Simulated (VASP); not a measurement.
# Ba2NF (P4/mmm) in VASP: notebook, part 2 of 2

VASP 6.6.1. Earlier steps stand in the parts before.

## 4. Band structure, TPSS

Input file INCAR:

```
SYSTEM = Ba2NF
PREC     = Accurate       ! precision mode
ENCUT    = 520            ! plane-wave cutoff, eV
EDIFF    = 1E-6           ! SCF threshold, eV
ISMEAR   = -1             ! smearing method
SIGMA    = 0.05           ! smearing width, eV
LREAL    = .FALSE.        ! projectors in reciprocal space
LASPH    = .TRUE.         ! aspherical terms in the spheres
NELM     = 60             ! most SCF steps
ALGO     = Normal         ! electronic algorithm
ISIF     = 2              ! what is computed and relaxed
LWAVE    = .FALSE.        ! write WAVECAR
LCHARG   = .FALSE.        ! write CHGCAR
METAGGA  = TPSS           ! meta-GGA
LMIXTAU  = .TRUE.       
NBANDS   = 24             ! bands
```

Input file KPOINTS:

```
Automatic mesh
0
G
  5 5 4
  0 0 0
```

Input file POSCAR:

```
Ba2NF
1.0
    4.1081960000      0.0000000000      0.0000000000
    0.0000000000      4.1081960000      0.0000000000
    0.0000000000      0.0000000000      5.5987570000
Ba F N
2 1 1
Direct
    0.5000000000      0.5000000000      0.5000000000
    0.0000000000      0.0000000000      0.0000000000
    0.5000000000      0.5000000000      0.0000000000
    0.0000000000      0.0000000000      0.5000000000
```

Input file KPOINTS_OPT:

```
path GXMGZRAZ,XR,MA
10
line-mode
reciprocal
 0.0000000000  0.0000000000  0.0000000000  G
 0.0000000000  0.5000000000  0.0000000000  X

 0.0000000000  0.5000000000  0.0000000000  X
 0.5000000000  0.5000000000  0.0000000000  M

 0.5000000000  0.5000000000  0.0000000000  M
 0.0000000000  0.0000000000  0.0000000000  G

 0.0000000000  0.0000000000  0.0000000000  G
 0.0000000000  0.0000000000  0.5000000000  Z

 0.0000000000  0.0000000000  0.5000000000  Z
 0.0000000000  0.5000000000  0.5000000000  R

 0.0000000000  0.5000000000  0.5000000000  R
 0.5000000000  0.5000000000  0.5000000000  A

 0.5000000000  0.5000000000  0.5000000000  A
 0.0000000000  0.0000000000  0.5000000000  Z

 0.0000000000  0.5000000000  0.0000000000  X
 0.0000000000  0.5000000000  0.5000000000  R

 0.5000000000  0.5000000000  0.0000000000  M
 0.5000000000  0.5000000000  0.5000000000  A
```

Potentials or basis: VASP PAW PBE potentials, release 64 (Ba_sv, F, N).

On the command line:

```console
$ cat potpaw_PBE.64/Ba_sv/POTCAR potpaw_PBE.64/F/POTCAR potpaw_PBE.64/N/POTCAR > POTCAR
$ mpirun -np 1 vasp_std > vasp.out
```

OUTCAR:

```text
SYSTEM = Ba2NF
   PREC = Accurate
   ENCUT = 520
   EDIFF = 1E-6
   ISMEAR = -1
   LREAL = .FALSE.
   LASPH = .TRUE.
   NELM = 60
   ISIF = 2
   METAGGA = TPSS

 ion  position               nearest neighbor table
   1  0.500  0.500  0.500-   3 2.80   3 2.80   4 2.90   4 2.90   4 2.90   4 2.90   2 4.03   2 4.03
                             2 4.03   2 4.03   2 4.03   2 4.03   2 4.03   2 4.03
   2  0.000  0.000  0.000-   4 2.80   4 2.80   3 2.90   3 2.90   3 2.90   3 2.90   1 4.03   1 4.03
                             1 4.03   1 4.03   1 4.03   1 4.03   1 4.03   1 4.03
   3  0.500  0.500  0.000-   1 2.80   1 2.80   2 2.90   2 2.90   2 2.90   2 2.90
   4  0.000  0.000  0.500-   2 2.80   2 2.80   1 2.90   1 2.90   1 2.90   1 2.90

  LATTYP: Found a simple tetragonal cell.
 ALAT       =     4.1081960000
 C/A-ratio  =     1.3628261651

  Lattice vectors:

 A1 = (   4.1081960000,   0.0000000000,   0.0000000000)
 A2 = (   0.0000000000,   4.1081960000,   0.0000000000)
 A3 = (   0.0000000000,   0.0000000000,   5.5987570000)

Analysis of symmetry for initial positions (statically):
=====================================================================
 Subroutine PRICEL returns:
[... 169 lines left out ...]
 E-fermi :   3.4245     XC(G=0):  -9.4411

 val. band max:        3.4095054669   @ k =   0.0000   0.0000   0.0000
 cond. band min:       3.4778333478   @ k =   0.0000   0.0000   0.0000
 fundamental gap:      0.0683278809
 Fermi energy:         3.4244588800

 k-point     1 :       0.0000    0.0000    0.0000
  band No.  band energies     occupation
      1     -25.4612      2.00000
      2     -24.0888      2.00000
      3     -22.4338      2.00000
      4     -10.6596      2.00000
      5     -10.5922      2.00000
      6     -10.5922      2.00000
[... 475 lines left out ...]
     23       9.4556      0.00000
     24       9.8868      0.00000

------------------------ aborting loop because EDIFF is reached ----------------------------------------

  FORCE on cell =-STRESS in cart. coord.  units (eV):
  Direction    XX          YY          ZZ          XY          YZ          ZX
  --------------------------------------------------------------------------------------
  -------------------------------------------------------------------------------------
  Total       -0.3391526     -0.3391526     -0.4987352      0.0000000      0.0000000      0.0000000
  in kB       -5.7505821     -5.7505821     -8.4564224      0.0000000      0.0000000      0.0000000
  external PRESSURE =      -6.6525289 kB  Pullay stress =       0.0000000 kB

 VOLUME and BASIS-vectors are now :
 -----------------------------------------------------------------------------
  energy-cutoff  :      520.00
  volume of cell :       94.49
      direct lattice vectors                 reciprocal lattice vectors
     4.108196000  0.000000000  0.000000000     0.243415845  0.000000000  0.000000000
     0.000000000  4.108196000  0.000000000     0.000000000  0.243415845  0.000000000
     0.000000000  0.000000000  5.598757000     0.000000000  0.000000000  0.178611074

 POSITION                                       TOTAL-FORCE (eV/Angst)
 -----------------------------------------------------------------------------------
      2.05410      2.05410      2.79938         0.000000      0.000000      0.000000
      0.00000      0.00000      0.00000         0.000000      0.000000      0.000000
      2.05410      2.05410      0.00000         0.000000      0.000000      0.000000
      0.00000      0.00000      2.79938         0.000000      0.000000      0.000000
 -----------------------------------------------------------------------------------
    total drift:                                0.000000     -0.000000     -0.000000

  FREE ENERGIE OF THE ION-ELECTRON SYSTEM (eV)
  ---------------------------------------------------
  free  energy   TOTEN  =       -40.0607816371 eV

  energy  without entropy=      -40.0520572650  energy(sigma->0) =      -40.05641945
```

stdout:

```text
POSCAR found type information on POSCAR BaF N
 POSCAR found :  3 types and       4 ions
 scaLAPACK will be used
 -----------------------------------------------------------------------------
|                                                                             |
|                                                                             |
|     You enforced a specific xc type in the INCAR file but a different       |
|     I HOPE YOU KNOW WHAT YOU ARE DOING!                                     |
|                                                                             |
 -----------------------------------------------------------------------------

 LDA part: xc-table for (None), standard interpolation
 POSCAR, INCAR and KPOINTS ok, starting setup
 FFT: planning ... GRIDC
 FFT: planning ... GRID_SOFT
 FFT: planning ... GRID
 WAVECAR not read
 entering main loop
 Start KPOINTS_OPT (optional k-point list driver)
k-point batch [1-18\90]
k-point batch [19-36\90]
k-point batch [37-54\90]
k-point batch [55-72\90]
k-point batch [73-90\90]
```

It took 7.3 min on 1 thread of AMD EPYC 7R13 (Zen 3), shared host; peak memory 0.2 GiB.

What came out:

```
Free energy             : -40.0608 eV
Pressure                : -0.7 GPa
Band gap along the path : none (metal or under the smearing width)
```

Levels at the corners of the path, in eV from the Fermi level:
```tsv
point	band 12	band 13	band 14	band 15	band 16	band 17	band 18	band 19	band 20	band 21
Γ	-6.76	-6.44	-0.30	-0.01	0.05	0.05	0.22	2.42	2.42	2.91
X	-7.21	-6.46	-1.80	-1.15	-0.44	1.65	1.80	3.15	3.46	3.94
X	-7.21	-6.46	-1.80	-1.15	-0.44	1.65	1.80	3.15	3.46	3.94
M	-6.64	-6.43	-0.06	-0.06	-0.04	-0.04	0.10	1.83	5.18	5.99
M	-6.64	-6.43	-0.06	-0.06	-0.04	-0.04	0.10	1.83	5.18	5.99
Γ	-6.76	-6.44	-0.30	-0.01	0.05	0.05	0.22	2.42	2.42	2.91
Γ	-6.76	-6.44	-0.30	-0.01	0.05	0.05	0.22	2.42	2.42	2.91
Z	-6.79	-6.79	-1.67	-0.22	-0.22	0.21	1.19	1.59	3.35	4.37
Z	-6.79	-6.79	-1.67	-0.22	-0.22	0.21	1.19	1.59	3.35	4.37
R	-7.26	-7.24	-2.23	-2.02	-1.42	1.34	2.70	3.70	4.67	5.00
R	-7.26	-7.24	-2.23	-2.02	-1.42	1.34	2.70	3.70	4.67	5.00
A	-6.68	-6.68	-1.50	-0.56	-0.56	2.27	2.27	2.59	2.85	2.85
A	-6.68	-6.68	-1.50	-0.56	-0.56	2.27	2.27	2.59	2.85	2.85
Z	-6.79	-6.79	-1.67	-0.22	-0.22	0.21	1.19	1.59	3.35	4.37
X	-7.21	-6.46	-1.80	-1.15	-0.44	1.65	1.80	3.15	3.46	3.94
R	-7.26	-7.24	-2.23	-2.02	-1.42	1.34	2.70	3.70	4.67	5.00
M	-6.64	-6.43	-0.06	-0.06	-0.04	-0.04	0.10	1.83	5.18	5.99
A	-6.68	-6.68	-1.50	-0.56	-0.56	2.27	2.27	2.59	2.85	2.85
```

Caveat: the PAW data sets were made with another functional, which shifts forces and pressure a little; spin-orbit coupling is left out, which moves the levels of the heavy elements.

## 5. Summary

```csv
level,pressure (GPa)
r2SCAN,-0.9
SCAN,-1.4
TPSS,-0.7
```

Alike in all rows: task band structure; potentials or basis VASP PAW PBE potentials, release 64 (Ba_sv, F, N); no spin polarisation; cell as given; k mesh 5 × 5 × 4; cutoff (eV) 520; smearing fermi-dirac 0.05 eV.

The pressure there spans -1.4 GPa (SCAN) to -0.7 GPa (TPSS); a positive pressure means that this level wants a larger cell, a negative one a smaller.

Caveats: the PAW data sets were made with another functional, which shifts forces and pressure a little; spin-orbit coupling is left out, which moves the levels of the heavy elements.

Absolute energies hang on the potentials; compare differences alone.
